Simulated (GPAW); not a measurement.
# AlAs (P6_3/mmc) in GPAW: convergence with smearing function

Aim: find how far smearing function must go before the results for AlAs settle, at LDA. This setting moves, with any that are tied to it; all else stays.

Program: GPAW 26.7.0. These are calculated values, not measurements. Logs are shortened: lines on timing, memory, paths and dates and some standing lists are left out, and cuts for length are marked. The log counts tension as positive stress, the text compression.

## (1) The crystal as given

Symmetry: P6_3/mmc, No. 194, hexagonal system. The conventional cell has a = 3.785 Å, b = 3.785 Å, c = 5.996 Å, α = 90.00°, β = 90.00°, γ = 120.00°. As (site symmetry -6m2) has 6 Al at 2.65 Å as nearest neighbours. Al (site symmetry -3m) has 6 As at 2.65 Å and 2 Al at 3.00 Å as nearest neighbours.

Measurements of this composition are mostly on another form, of space group No. 216.

## (2) With smearing function fermi-dirac

run.py reads:

```python
from ase import Atoms
from ase.dft.bandgap import bandgap
from ase.io import write
from ase.units import GPa
from gpaw import GPAW, PW

atoms = Atoms(['As', 'As', 'Al', 'Al'],
              cell=[[3.7849014445, 0.0, 0.0],
                    [-1.8924507223, 3.2778208018, 0.0],
                    [0.0, 0.0, 5.995501]],
              scaled_positions=[[0.3333333333, 0.6666666667, 0.25],
                                [0.6666666667, 0.3333333333, 0.75],
                                [0.0, 0.0, 0.0],
                                [0.0, 0.0, 0.5]],
              pbc=True)

calc = GPAW(mode=PW(600),
            xc='LDA',
            kpts={'size': (6, 6, 4), 'gamma': True},
            occupations={'name': 'fermi-dirac', 'width': 0.1},
            nbands=18,
            convergence={'density': 1e-05, 'energy': 1e-05},
            maxiter=100,
            txt='gpaw.txt')
atoms.calc = calc
energy = atoms.get_potential_energy()
forces = atoms.get_forces()
stress = atoms.get_stress()
calc.write('gs.gpw')
write('result.traj', atoms)
print(f'Energy: {energy:.6f} eV')
print('Forces (eV/A):')
print(forces.round(4))
print('Stress (GPa):', (stress / GPa).round(3))
print('Fermi level:', round(calc.get_fermi_level(), 4), 'eV')
print(f'Gap: {bandgap(calc)[0]:.4f} eV, direct: {bandgap(calc, direct=True)[0]:.4f} eV')
```

Potentials or basis: the program's PAW data sets (release 1.2.1) made for this functional, pw.

Started as:

```
OMP_NUM_THREADS=1 python run.py
```

gpaw.txt:

```text
__  _  _
 | _ |_)|_||  |
 |__||  | ||/\| - 26.7.0

Input parameters:
  mode=PW(ecut=600.0),
  convergence={'density': 1e-05, 'energy': 1e-05},
  kpts=MonkhorstPack(size=(6, 6, 4), gamma=True),
  maxiter=100,
  nbands=18,
  occupations=Occupations(name='fermi-dirac', width=0.1),
  xc=XC(name='LDA')

Diagonalizing LCAO Hamiltonian
Converting LCAO to pw mode

            As

       Als

       Al

Atoms  # Å, Bohr magnetons
|   | symbol |         x |        y |        z |    initial magnetic moments |
|---|--------|-----------|----------|----------|-----------------------------|
| 0 |     As | -0.000000 | 2.185214 | 1.498875 | ( 0.0000,  0.0000,  0.0000) |
| 1 |     As |  1.892451 | 1.092607 | 4.496626 | ( 0.0000,  0.0000,  0.0000) |
| 2 |     Al |  0.000000 | 0.000000 | 0.000000 | ( 0.0000,  0.0000,  0.0000) |
| 3 |     Al |  0.000000 | 0.000000 | 2.997750 | ( 0.0000,  0.0000,  0.0000) |

Unit cell  # Å
| periodic |         x |        y |        z |  lengths |     angles |
|----------|-----------|----------|----------|----------|------------|
|      yes |  3.784901 | 0.000000 | 0.000000 | 3.784901 |  90.000000 |
|      yes | -1.892451 | 3.277821 | 0.000000 | 3.784901 |  90.000000 |
|      yes |  0.000000 | 0.000000 | 5.995501 | 5.995501 | 120.000000 |

Number of symmetries: 12
Symmetry operations  # r_c * U_cc + t_c -> r_c
|    | kind |            matrix            |
|----|------|------------------------------|
|  0 |  σ   |  1, 1, 0,  0,-1, 0,  0, 0, 1 |
|  1 |  S6  |  1, 1, 0, -1, 0, 0,  0, 0,-1 |
|  2 |  E   |  1, 0, 0,  0, 1, 0,  0, 0, 1 |
|  3 |  C2  |  1, 0, 0, -1,-1, 0,  0, 0,-1 |
|  4 |  C2  |  0, 1, 0,  1, 0, 0,  0, 0,-1 |
|  5 |  C3  |  0, 1, 0, -1,-1, 0,  0, 0, 1 |
|  6 |  S6  |  0,-1, 0,  1, 1, 0,  0, 0,-1 |
|  7 |  σ   |  0,-1, 0, -1, 0, 0,  0, 0, 1 |
|  8 |  σ   | -1, 0, 0,  1, 1, 0,  0, 0, 1 |
|  9 |  i   | -1, 0, 0,  0,-1, 0,  0, 0,-1 |
| 10 |  C3  | -1,-1, 0,  1, 0, 0,  0, 0, 1 |
[... 110 lines left out ...]
  Good broyden scale: 1.0
  Trust region scale: 1.0
  Backstep threshold: 4.0
  History deletion threshold: 6.0
  Fourier metric: weight=20.0, sigma=0.015

occupation numbers:
  Fermi-Dirac:
    width: 0.1000  # eV

poisson solver:
  ecut: 4800.0  # eV

xc functional:
  name: None

convergence criteria:
- Maximum integral of absolute [dens]ity change: 1e-05 electrons / valence electron
- Maximum [total energy] change in last 3 cyles: 1e-05 eV / valence electron
- Maximum integral of absolute [eigenst]ate change: 4e-08 eV^2 / valence electron
maximum number of iterations: 100

SCF iterations
|iter     | |      energy | eigst |  dens |
|---------|-|-------------|-------|-------|
|iter:   1| |  -20.381280 | -0.45 |       |
|iter:   2| |  -20.348171 | -2.84 | -0.96 |
|iter:   3| |  -20.194838 | -2.49 | -0.99 |
|iter:   4| |  -20.193179 | -4.14 | -1.60 |
|iter:   5| |  -20.192877 | -4.92 | -2.14 |
|iter:   6| |  -20.192882 | -6.43 | -2.99 |
|iter:   7| |  -20.192882c| -7.25 | -3.64 |
|iter:   8| |  -20.192881c| -7.91c| -3.85 |
|iter:   9| |  -20.192881c| -8.52c| -4.58 |
|iter:  10| |  -20.192881c| -9.68c| -5.28c|

Converged in 10 steps
Energy contributions relative to reference atoms: (reference = -135996.658262)

Energy contributions:
  Kinetic:          26.786164
  Coulomb:         -22.049422
  Zero:             -0.023067
  External:          0.000000
  Xc:              -24.888632
  Entropy:          -0.035849
  Spinorbit:         0.000000
  ----------------------------
  Free energy:     -20.210806
  Extrapolated:    -20.192881

dipole moment: (-6.522989, -11.298149, -10.332798)  # |e|*Ang

Fermi level: 6.527
Eigenvalues  # (at kpt = [0.000, 0.000, 0.000])
| band index |      eig [eV] | occ [0-2] |
|------------|---------------|-----------|
|          0 |        -6.664 |     2.000 |
|          1 |        -4.359 |     2.000 |
|          2 |        -0.503 |     2.000 |
|          3 |         6.050 |     1.983 |
|          4 |         6.050 |     1.983 |
|          5 |         6.190 |     1.934 |
|          6 |         6.190 |     1.934 |
|          7 |         7.165 |     0.003 |
|          8 |         7.406 |     0.000 |
|          9 |         8.656 |     0.000 |
|         10 |        11.560 |     0.000 |
|         11 |        11.560 |     0.000 |
|         12 |        11.771 |     0.000 |
|         13 |        11.854 |     0.000 |
|         14 |        11.854 |     0.000 |
|        ... |               |           |
|         17 |        13.891 |     0.000 |

No gap
No difference between direct/indirect transitions

Forces  # eV/Ang
|        x |        y |        z |
|----------|----------|----------|
|  0.00000 |  0.00000 |  0.00001 |  # As   0
| -0.00000 | -0.00000 | -0.00001 |  # As   1
|  0.00000 | -0.00000 |  0.00000 |  # Al   2
|  0.00000 | -0.00000 |  0.00000 |  # Al   3

Stress tensor  # eV/Ang^3
|        x |        y |        z |
|----------|----------|----------|
| 0.026790 | 0.000000 | 0.000000 |
| 0.000000 | 0.026790 | 0.000000 |
| 0.000000 | 0.000000 | 0.024642 |

# Writing to gs.gpw (mode='')
```

stdout:

```text
Energy: -20.192881 eV
Forces (eV/A):
[[ 0.  0.  0.]
 [-0. -0. -0.]
 [ 0. -0.  0.]
 [ 0. -0.  0.]]
Stress (GPa): [4.292 4.292 3.948 0.    0.    0.   ]
Fermi level: 6.5273 eV
Gap: 0.0000 eV, direct: 0.0000 eV
```

Run time: 22 s. Hardware: 1 thread of Arm Neoverse V1, shared host; peak memory 0.17 GiB.

Results:

| Quantity | Value |
| --- | --- |
| Free energy | -20.2108 eV |
| Pressure | -4.2 GPa |
| Band gap on the k mesh | none (metal or under the smearing width) |

## (3) With smearing function gaussian

run.py: that of step 2 with these lines changed.

```diff
@@ -19,3 +19,3 @@
             kpts={'size': (6, 6, 4), 'gamma': True},
-            occupations={'name': 'fermi-dirac', 'width': 0.1},
+            occupations={'name': 'methfessel-paxton', 'order': 0, 'width': 0.1},
             nbands=18,
```

Potentials or basis: the program's PAW data sets (release 1.2.1) made for this functional, pw.

Started as:

```
OMP_NUM_THREADS=1 python run.py
```

Run time: 22 s. Hardware: 1 thread of Arm Neoverse V1, shared host; peak memory 0.17 GiB.

The run converged. Its results:

- Free energy: -20.1947 eV
- Pressure: -4.3 GPa
- Band gap on the k mesh: none (metal or under the smearing width)

## (4) With smearing function marzari-vanderbilt

run.py: that of step 3 with these lines changed.

```diff
@@ -19,3 +19,3 @@
             kpts={'size': (6, 6, 4), 'gamma': True},
-            occupations={'name': 'methfessel-paxton', 'order': 0, 'width': 0.1},
+            occupations={'name': 'marzari-vanderbilt', 'width': 0.1},
             nbands=18,
```

Started as:

```
OMP_NUM_THREADS=1 python run.py
```

Run time: 22 s. Hardware: 1 thread of Arm Neoverse V1, shared host; peak memory 0.17 GiB.

It converged, with:

```yaml
Free_energy: -20.1888 eV
Pressure: -4.3 GPa
Band_gap_on_the_k_mesh: none (metal or under the smearing width)
```

## (5) With smearing function methfessel-paxton

run.py: that of step 4 with these lines changed.

```diff
@@ -19,3 +19,3 @@
             kpts={'size': (6, 6, 4), 'gamma': True},
-            occupations={'name': 'marzari-vanderbilt', 'width': 0.1},
+            occupations={'name': 'methfessel-paxton', 'width': 0.1, 'order': 1},
             nbands=18,
```

Started as:

```
OMP_NUM_THREADS=1 python run.py
```

Run time: 22 s. Hardware: 1 thread of Arm Neoverse V1, shared host; peak memory 0.17 GiB.

Results (log left out):

- Free energy: -20.1907 eV
- Pressure: -4.3 GPa
- Band gap on the k mesh: none (metal or under the smearing width)

## (6) With smearing function tetrahedron-method

run.py: that of step 5 with these lines changed.

```diff
@@ -19,3 +19,3 @@
             kpts={'size': (6, 6, 4), 'gamma': True},
-            occupations={'name': 'methfessel-paxton', 'width': 0.1, 'order': 1},
+            occupations={'name': 'tetrahedron-method'},
             nbands=18,
```

Potentials or basis: the program's PAW data sets (release 1.2.1) made for this functional, pw.

Started as:

```
OMP_NUM_THREADS=1 python run.py
```

Run time: 21 s. Hardware: 1 thread of Arm Neoverse V1, shared host; peak memory 0.17 GiB.

It converged, with:

```yaml
Free_energy: -20.1152 eV
Pressure: -4.4 GPa
Band_gap_on_the_k_mesh: none (metal or under the smearing width)
```

## (7) With smearing function improved-tetrahedron-method

run.py: that of step 6 with these lines changed.

```diff
@@ -19,3 +19,3 @@
             kpts={'size': (6, 6, 4), 'gamma': True},
-            occupations={'name': 'tetrahedron-method'},
+            occupations={'name': 'improved-tetrahedron-method'},
             nbands=18,
```

Started as:

```
OMP_NUM_THREADS=1 python run.py
```

It took 22 s on 1 thread of Arm Neoverse V1, shared host; peak memory 0.18 GiB.

The run converged. Its results:

* Free energy: -20.1894 eV
* Pressure: -4.5 GPa
* Band gap on the k mesh: none (metal or under the smearing width)

## (8) With smearing function fixed

run.py: that of step 7 with these lines changed.

```diff
@@ -19,3 +19,3 @@
             kpts={'size': (6, 6, 4), 'gamma': True},
-            occupations={'name': 'improved-tetrahedron-method'},
+            occupations={'width': 0.0},
             nbands=18,
```

Started as:

```
OMP_NUM_THREADS=1 python run.py
```

Wall time 21 s (1 thread of Arm Neoverse V1, shared host); peak memory 0.17 GiB.

Results (log left out):

```
Free energy            : -20.1894 eV
Pressure               : -4.3 GPa
Band gap on the k mesh : none (metal or under the smearing width)
```

## (9) Result

| smearing function | energy less the tightest run, at zero smearing (meV/atom) | pressure (GPa) | SCF cycles | CPU time (s) | peak memory (GiB) |
| --- | --- | --- | --- | --- | --- |
| fermi-dirac | -0.86 | -4.18 | 10 | 22 | 0.17 |
| gaussian | -0.50 | -4.26 | 10 | 22 | 0.17 |
| marzari-vanderbilt | 0.15 | -4.34 | 10 | 22 | 0.17 |
| methfessel-paxton | -0.30 | -4.32 | 10 | 22 | 0.17 |
| tetrahedron-method | 18.57 | -4.38 | 10 | 21 | 0.17 |
| improved-tetrahedron-method | 0.01 | -4.47 | 11 | 22 | 0.18 |
| fixed | 0.00 | -4.31 | 10 | 21 | 0.17 |

Against the tightest run, the energy stays within 1 meV/atom from improved-tetrahedron-method on. Not settled before the last step: the pressure (to 0.1 GPa). Narrower smearing needs a denser k mesh, so at a fixed mesh the narrowest width isn't the most accurate. The tightest run that finished is the yardstick and may itself not be fully converged.
